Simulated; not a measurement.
# CuO (P-1): further runs

Aim: see how the results for CuO move with the level of theory and the settings. Levels: LDA, r2SCAN. Tasks: band structure, single point, equation of state.

All numbers are computed with an electronic-structure code; they aren't measurements. Logs are shortened: lines on timing, memory, paths and dates and some standing lists are left out, and cuts for length are marked.

## Step 1: The crystal as given

The typed cell holds 4 atoms: a = 2.880 Å, b = 2.880 Å, c = 5.176 Å, α = 89.81°, β = 89.81°, γ = 89.22°.

The cell comes from a database or a generator and needn't be the stable form of this composition.

## Step 2: Band structure, LDA

Contents of input.yaml:

```yaml
crystal:
  lattice:
    - [2.8795009639, 0.0, 0.0]
    - [0.039072758, 2.8792794796, 0.0]
    - [0.0174953863, 0.0172449008, 5.1763391994]
  atoms:
    - { symbol: Cu, position: [0.0, 0.5, 0.0] }
    - { symbol: Cu, position: [0.5, 0.0, 0.5] }
    - { symbol: O, position: [0.99842397, 0.00167178, 0.7498871] }
    - { symbol: O, position: [0.00157603, 0.99832822, 0.2501129] }
hamiltonian:
  xc: lda
  pseudopotentials: { kind: paw }
kpoints:
  mp_grid: { grid: [9, 9, 5] }
  band_path:
    path:
      - [[0.0, 0.0, 0.0], [0.5, 0.5, 0.0], [0.5009280546, 0.5009280546, 0.4940215567], [0.5, 0.5, 0.5], [0.5075950467, 0.4924049533, 0.5]]
      - [[0.4924049533, -0.4924049533, 0.5], [0.0, 0.0, 0.5], [0.4990719454, 0.4990719454, 0.5059784433]]
      - [[0.5, 0.5, 0.0], [0.5066808622, 0.4933191378, 0.0]]
      - [[0.4933191378, -0.4933191378, 0.0], [0.0, 0.0, 0.0], [0.5, 0.0, 0.0]]
      - [[0.5, 0.0, 0.5], [0.0, 0.0, 0.0]]
    npoints: 14
scf:
  occupations: { method: fermi_dirac, width: 0.05 }
  n_extra_bands: 10
output:
  forces: true
  stress: true
  eigenvalues: true
  fatbands: true
```

Potentials or basis: built-in PAW.

The run is started by

```sh
dft run input.yaml --threads 2 --pin off --max-ram 5632MiB --backend cpu --events-out ev --progress --plain --runs-dir out
```

What it wrote:

```text
Warning: RAYON_NUM_THREADS=2 ignored (pool sized by the plan → 2); use --threads N
scf.n_extra_bands = 10 over 25 filled bands (N_el = 50.0): the run solves 35 bands
Engine: dft, aarch64-unknown-linux-gnu
Pseudopotentials: kind: paw
Pseudopotential: Cu, paw, valence charge 19, recommended cutoff 420 eV (normal), Cu.paw
Pseudopotential: O, paw, valence charge 6, recommended cutoff 420 eV (normal), O.paw
Functional definition: SPW92
  exchange = slater_x
  correlation = pw_c
Crystal: 4 atoms, lattice volume = 42.916 Å³
Basis set: ecut = 420 eV, 827 PW (Γ)
Bands: 35, of which v1, the nominal top of the filled ones, is band 25 counted from 1 (24 counted from 0)
Symmetry: 2 space group operations
Space group: P-1 (ITA 2), of the structure as read, at distance tolerance 3.5e-5 Å
k-points: 203 of 405
Non-local potential: Cu, projectors of the file, l = 0: 3, l = 1: 2, l = 2: 3, l = 3: 1
Non-local potential: O, projectors of the file, l = 0: 2, l = 1: 2, l = 2: 1
PAW form: soft (Blöchl's): semilocal exchange-correlation on the pseudo side does not see the compensation charge
PAW frozen core: Cu, regenerated for the run's functional, and the local potential with it (the file was generated under x = pbe(κ = 0.804, μ = 0.2195149727645171), c = pbe(β = 0.06672455060314922))
PAW frozen core: O, regenerated for the run's functional, and the local potential with it (the file was generated under x = pbe(κ = 0.804, μ = 0.2195149727645171), c = pbe(β = 0.06672455060314922))
PAW one-centre angular grid: Cu, 590 points (default); XC on 64 Gauss nodes
PAW one-centre angular grid: O, 110 points (default); XC on 64 Gauss nodes
Initial density: superposition of atomic densities (neutral atoms: chi_scale 0, normalization atom), corrected by the library's trained network
Initial wavefunctions: pseudopotential atomic-orbital guess
Functional: x = slater, c = lda
SCF iter   1: F=—  HF=-14219.334748 eV  |F-HF|=—  |Δ(HF+E_count)|=         —  Δρ=2.30e-2  dr2=1.55e-1  ethr=1.77e-3  ⟨swp⟩=5.3  Hψ=27174  notcnv=0  defer=44
preconditioner: auto → LDOS  [metal: Δε(μ)=0.058 eV  Ē_g=15.334 eV  σ=0.050 eV  W_gap=0.28  n_scr=16 (ndim 8)  ℏωp=33.1 eV  f_vac=0.037  D(μ)=2.20/eV (n_scr^D=16)  β→1.0]
SCF iter   2: F=—  HF=-14219.391225 eV  |F-HF|=—  |Δ(HF+E_count)|=   5.65e-2  Δρ=3.64e-2  dr2=2.96e-1  ethr=3.10e-4  ⟨swp⟩=2.4  Hψ=15348  notcnv=0  defer=599  recentre
SCF iter   3: F=—  HF=-14219.288099 eV  |F-HF|=—  |Δ(HF+E_count)|=   1.03e-1  Δρ=5.03e-3  dr2=9.61e-3  ethr=3.10e-4  ⟨swp⟩=2.3  Hψ=12688  notcnv=0  defer=599
SCF iter   4: F=—  HF=-14219.285797 eV  |F-HF|=—  |Δ(HF+E_count)|=   2.30e-3  Δρ=2.34e-3  dr2=1.56e-3  ethr=1.92e-5  ⟨swp⟩=2.8  Hψ=12237  notcnv=0  defer=598
SCF iter   5: F=—  HF=-14219.285523 eV  |F-HF|=—  |Δ(HF+E_count)|=   2.73e-4  Δρ=6.35e-4  dr2=1.05e-4  ethr=3.13e-6  ⟨swp⟩=1.7  Hψ=7796  notcnv=0  defer=598
SCF iter   6: F=—  HF=-14219.285507 eV  |F-HF|=—  |Δ(HF+E_count)|=   1.67e-5  Δρ=1.48e-4  dr2=5.64e-6  ethr=2.10e-7  ⟨swp⟩=2.0  Hψ=8144  notcnv=0  defer=598
SCF iter   7: F=—  HF=-14219.285504 eV  |F-HF|=—  |Δ(HF+E_count)|=   3.07e-6  Δρ=3.37e-5  dr2=2.77e-7  ethr=1.13e-8  ⟨swp⟩=2.1  Hψ=8556  notcnv=0  defer=598
SCF iter   8: F=-14219.285504 eV  HF=-14219.285504 eV  |F-HF|=5.27e-9  |Δ(HF+E_count)|=   1.55e-8  Δρ=5.22e-6  dr2=6.42e-9  ethr=2.00e-10  ⟨swp⟩=8.1  Hψ=31173  notcnv=0
SCF 1 converged in 8 iterations: F = -14219.285504 eV  dr2 = 6.42e-9
NSCF: frozen V_eff on 145 k-points
SCF converged after 8 iterations
Free energy (F): -14219.285504 eV
Harris-Foulkes:  -14219.285504 eV  (|F-HF|=5.27e-9)
Internal energy: -14219.266263 eV  (E = F + TS)
E sigma→0 (E₀):  -14219.275883 eV
Entropy (-TS):   -0.019241 eV (-4.810 meV/atom)
Fermi energy:    10.958268 eV
--- Per-component energies (eV) ---
  E_band       = -917.791744
  E_kinetic    = 940.665090
  E_local      = -10029.192511  (includes V_loc(G=0)·N_el)
  E_nonlocal   = 886.789717
  E_hartree    = 4331.834483
  E_xc         = -320.195023
  E_vxc        = -413.634778  (∫ρ·V_xc dr)
  E_paw        = -3474.568491  (= ΣΔE_a)
  E_vpaw       = -966.098091  (= ΣTr[D̂ρ^β])
  E_aug_tail   = 0.005505  (compensation charges beyond the density's cutoff)
  E_ewald      = -6555.698196
  E_core_change = 1.093163  (= ΣΔE_core)
  E_smearing   = -0.019241  (= −TS)
  E_closure    = 0.000000  (closes the sum)
  Σ components = -14219.285504   (vs F -14219.285504, Δ=0.00e0)
--- Forces (eV/Å), atoms counted from 1 ---
  atom   1  Cu     0.00000000     0.00000000     0.00000000
  atom   2  Cu     0.00000000     0.00000000     0.00000000
  atom   3  O      0.00750126    -0.00891680     0.00906880
  atom   4  O     -0.00750126     0.00891680    -0.00906880
  max |Σ_I F_I| component: 0.00e0 eV/Å
--- Stress (GPa, compression-positive) ---
       -6.506026      -0.154529      -0.038394
       -0.154529      -6.538892      -0.028185
       -0.038395      -0.028186     -12.488221
  P = ⅓ Tr σ = -8.5110 GPa (-85.110 kbar)
--- Band table (eV; the first three rows and the last of 203) ---
  k-point 0: bands = ["-100.9826", "-100.9788", "-58.9201", "-58.9157", "-58.8798", "-58.8721", "-58.5845", "-58.5819", "-8.7939", "-7.4143", "2.4930", "5.3600", "5.3883", "7.0667", "7.4969", "7.5008", "7.5044", "7.8255", "8.1951", "8.5008", "8.5114", "8.5592", "8.6437", "8.9393", "11.6373", "11.6704", "12.4457", "17.0714", "18.2098", "24.4363", "25.5323", "25.5578", "25.7930", "26.5499", "27.0390"]
  k-point 1: bands = ["-100.9826", "-100.9788", "-58.9201", "-58.9157", "-58.8793", "-58.8726", "-58.5845", "-58.5819", "-8.6843", "-7.5757", "2.8896", "5.3799", "5.4040", "6.8275", "7.2425", "7.2839", "7.2867", "7.5020", "8.4178", "8.5673", "8.6355", "8.8307", "8.8472", "8.8536", "11.4658", "11.4956", "12.9539", "16.1685", "19.4284", "24.5473", "25.0722", "25.7563", "25.7620", "26.2747", "26.9878"]
  k-point 2: bands = ["-100.9826", "-100.9788", "-58.9201", "-58.9157", "-58.8783", "-58.8736", "-58.5845", "-58.5819", "-8.3800", "-7.9609", "3.9544", "5.4032", "5.4174", "5.4292", "7.0458", "7.0467", "7.3393", "7.4611", "8.5268", "8.5883", "8.6140", "8.6659", "9.3358", "9.3451", "11.1240", "11.1399", "13.9744", "15.0567", "21.3573", "23.4060", "24.8978", "25.5126", "26.1994", "26.2363", "26.8197"]
  k-point 202: bands = ["-100.9817", "-100.9780", "-58.9352", "-58.9166", "-58.8762", "-58.8726", "-58.5941", "-58.5850", "-7.9875", "-7.2722", "3.7906", "3.9276", "5.0885", "5.3877", "6.4995", "6.7756", "7.7886", "8.2497", "8.3019", "8.4954", "8.6779", "8.9031", "9.1016", "9.4023", "10.8529", "11.4369", "14.8177", "16.4984", "18.6504", "21.5227", "22.4335", "24.9002", "25.0672", "27.7714", "28.2472"]
```

Wall time 11 s (2 threads of Arm Neoverse V2, shared host); peak memory 0.47 GiB.

Results:

```yaml
Free_energy: -14219.2855 eV
Pressure: -8.5 GPa
Largest_force: 0.015 eV/Å
Band_gap_on_the_k_mesh: none (metal or under the smearing width)
```

Forces on the atoms (eV/Å):
```
Cu   0.000  0.000  0.000
Cu   0.000  0.000  0.000
O    0.008 -0.009  0.009
O   -0.008  0.009 -0.009
```

Stress tensor (GPa, compression positive):
```
 -6.51  -0.15  -0.04
 -0.15  -6.54  -0.03
 -0.04  -0.03 -12.49
```

Levels at the corners of the path, in eV from the Fermi level:
```csv
point,band 21,band 22,band 23,band 24,band 25,band 26,band 27,band 28,band 29,band 30
Γ,-2.45,-2.40,-2.31,-2.02,0.68,0.71,1.49,6.11,7.25,13.48
Y,-2.34,-2.34,-1.62,-1.15,-1.14,1.20,2.03,7.00,9.72,9.98
F,-1.99,-1.99,-1.38,-1.37,-0.48,-0.43,3.85,3.93,10.62,10.63
L,-1.99,-1.99,-1.38,-1.37,-0.46,-0.46,3.89,3.89,10.62,10.63
I,-1.99,-1.99,-1.38,-1.38,-0.46,-0.46,3.89,3.89,10.62,10.63
I1,-1.99,-1.99,-1.38,-1.38,-0.46,-0.46,3.89,3.89,10.62,10.63
Z,-2.36,-2.35,-1.52,-1.52,0.10,0.10,3.56,3.56,11.43,11.44
F1,-1.99,-1.99,-1.38,-1.37,-0.48,-0.43,3.85,3.93,10.62,10.63
Y,-2.34,-2.34,-1.62,-1.15,-1.14,1.20,2.03,7.00,9.72,9.98
X1,-2.34,-2.34,-1.62,-1.15,-1.15,1.20,2.03,6.99,9.72,9.99
X,-2.34,-2.34,-1.62,-1.15,-1.15,1.20,2.03,6.99,9.72,9.99
Γ,-2.45,-2.40,-2.31,-2.02,0.68,0.71,1.49,6.11,7.25,13.48
N,-2.25,-1.93,-1.57,-1.49,0.23,0.46,3.36,5.97,6.53,11.04
M,-2.42,-2.39,-2.03,-1.83,-0.10,0.71,4.13,5.89,8.27,8.93
Γ,-2.45,-2.40,-2.31,-2.02,0.68,0.71,1.49,6.11,7.25,13.48
```

Caveat: the pressure holds a Pulay correction of +0.9 GPa for the finite cutoff; the run has no spin polarisation; semilocal functionals often make such compounds metallic where correlation or magnetic order opens a gap, which also shifts bond lengths; the PAW data sets come from PBE, with cores solved anew for the run's functional, which leaves a small shift of forces and pressure.

## Step 3: Single point, LDA, 10.09 Å³/atom (volume scaled by 0.94)

Contents of input.yaml:

```yaml
crystal:
  lattice:
    - [2.8207191443, 0.0, 0.0]
    - [0.038275131, 2.8205021813, 0.0]
    - [0.0171382374, 0.0168928653, 5.0706699737]
  atoms:
    - { symbol: Cu, position: [0.0, 0.5, 0.0] }
    - { symbol: Cu, position: [0.5, 0.0, 0.5] }
    - { symbol: O, position: [0.99842397, 0.00167178, 0.7498871] }
    - { symbol: O, position: [0.00157603, 0.99832822, 0.2501129] }
hamiltonian:
  xc: lda
  pseudopotentials: { kind: paw }
kpoints:
  mp_grid: { grid: [9, 9, 5] }
scf:
  occupations: { method: fermi_dirac, width: 0.05 }
output:
  forces: true
  stress: true
  eigenvalues: true
```

Potentials or basis: built-in PAW.

The run is started by

```sh
dft run input.yaml --threads 2 --pin off --max-ram 5632MiB --backend cpu --events-out ev --progress --plain --runs-dir out
```

Run time: 5.3 s. Hardware: 2 threads of Arm Neoverse V2, shared host; peak memory 0.44 GiB.

It converged, with:

```
Free energy            : -14219.3381 eV
Pressure               : 2.6 GPa
Largest force          : 0.013 eV/Å
Band gap on the k mesh : none (metal or under the smearing width)
```

Caveat: the pressure holds a Pulay correction of +0.9 GPa for the finite cutoff; the run has no spin polarisation; semilocal functionals often make such compounds metallic where correlation or magnetic order opens a gap, which also shifts bond lengths; the PAW data sets come from PBE, with cores solved anew for the run's functional, which leaves a small shift of forces and pressure.

## Step 4: Single point, LDA, 10.30 Å³/atom (volume scaled by 0.96)

Edit input.yaml of step 3 so:

```diff
@@ -2,5 +2,5 @@
   lattice:
-    - [2.8207191443, 0.0, 0.0]
-    - [0.038275131, 2.8205021813, 0.0]
-    - [0.0171382374, 0.0168928653, 5.0706699737]
+    - [2.8405840181, 0.0, 0.0]
+    - [0.038544683, 2.8403655272, 0.0]
+    - [0.0172589332, 0.017011833, 5.1063800938]
   atoms:
@@ -21 +21,5 @@
   eigenvalues: true
+  write_density: true
+  write_potential: true
+  elf: true
+  volumetric_format: npy
```

The run is started by

```sh
dft run input.yaml --threads 2 --pin off --max-ram 5632MiB --backend cpu --events-out ev --progress --plain --runs-dir out
```

Wall time 7.5 s (2 threads of Arm Neoverse V2, shared host); peak memory 0.45 GiB.

It converged, with:

| Item | Value |
| --- | --- |
| Free energy | -14219.3408 eV |
| Pressure | -1.5 GPa |
| Largest force | 0.013 eV/Å |
| Band gap on the k mesh | none (metal or under the smearing width) |

Caveat: the pressure holds a Pulay correction of +0.9 GPa for the finite cutoff; the run has no spin polarisation; semilocal functionals often make such compounds metallic where correlation or magnetic order opens a gap, which also shifts bond lengths; the PAW data sets come from PBE, with cores solved anew for the run's functional, which leaves a small shift of forces and pressure.

[end of part 1 of 2]
